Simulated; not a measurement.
Computed with DFT PBE, scalar-relativistic, plane waves, PAW. Cutoff 420 eV, Γ-centred meshes of about 0.25 Å⁻¹ or finer for metals and 0.3 Å⁻¹ for insulators (2π included), Gaussian smearing. No spin polarisation. Cell and atoms relax within the symmetry of the start, first on a coarse mesh.

One candidate of a structure search for SrPd5 was built on the sites of a database cell of Be5Fe (F-43m), with a guessed size:

```
Sr Pd
1.0
     0.00000    3.79662    3.79662
     3.79662    0.00000    3.79662
     3.79662    3.79662    0.00000
Sr Pd
1 5
Direct
  0.25000 0.25000 0.25000
  0.37273 0.87576 0.87576
  0.87576 0.37273 0.87576
  0.87576 0.87576 0.37273
  0.87576 0.87576 0.87576
  0.50000 0.50000 0.50000
```

Q: What does it relax into?

A: It goes from F-43m at 18.2 Å³/atom to F-43m at 18.5 Å³/atom. Conventional cell: a = 7.628 Å. Sr has 16 Pd at 3.16–3.30 Å; Pd on a site of symmetry 3m has 6 Pd at 2.68–2.71 Å, 3 Pd at 3.16 Å and 3 Sr at 3.16 Å; Pd on a site of symmetry -43m has 12 Pd at 3.16 Å and 4 Sr at 3.30 Å.

```cif
data_structure
_symmetry_space_group_name_H-M 'F-43m'
_symmetry_Int_Tables_number 216
_cell_length_a 7.6284
_cell_length_b 7.6284
_cell_length_c 7.6284
_cell_angle_alpha 90.000
_cell_angle_beta 90.000
_cell_angle_gamma 90.000
_cell_volume 443.92
loop_
_atom_site_label
_atom_site_type_symbol
_atom_site_symmetry_multiplicity
_atom_site_Wyckoff_symbol
_atom_site_fract_x
_atom_site_fract_y
_atom_site_fract_z
_atom_site_occupancy
Sr1 Sr 4 d 0.25000 0.25000 0.75000 1
Pd1 Pd 16 e 0.37437 0.12563 0.37437 1
Pd2 Pd 4 b 0.50000 0.00000 0.00000 1
```

Q: How far does this end lie above the lowest SrPd5 cell of the search, and what is that cell?

A: It lies 106 meV/atom above the lowest cell, into which a cell as deposited in COD also relaxes. That cell is of the CaCu5 type. Space group P6/mmm (No. 191), hexagonal, a = 5.460 Å, c = 4.434 Å. Sr has 6 Pd at 3.15 Å and 12 Pd at 3.52 Å; Pd on a site of symmetry -6m2 is surrounded by 6 Pd at 2.72 Å, 3 Sr at 3.15 Å and 3 Pd at 3.15 Å; Pd on a site of symmetry mmm is surrounded by 8 Pd at 2.72–2.73 Å and 4 Sr at 3.52 Å. Counting all near atoms (those within 1.25 times the shortest distance at each site; a plus sign parts nearer from farther groups; a slash parts the counts of unlike sites), the guess's end has Sr 16, Pd 6+6/16 and the lowest cell has Sr 6+12, Pd 8/6+6. The lowest cell has 19.1 Å³/atom and no gap on its mesh; the guess's end has none either.

Trial moments fell under 0.15 μB along the way in F-43m; another start might hold them. The guess's end is held by its symmetry and can be a saddle point. Forms with larger cells weren't tried and may lie lower. Some structure types and database cells were kept out of the candidates from the start, so a known form may be missing.

Wall times with 6 atoms in the input, where recorded: PBE single point, 34 s; PBE cell relaxation (5 runs), 36 s to 2.3 min each. They ran on one thread of Intel Xeon at 2.5 GHz (Skylake/Cascade Lake). Launch command: `dft run input.yaml --threads 1 --pin off --max-ram 2560MiB --backend cpu --events-out ev --progress --plain --runs-dir out`. Each time covers all that its run computed. The hosts were shared, and the program was a development build.
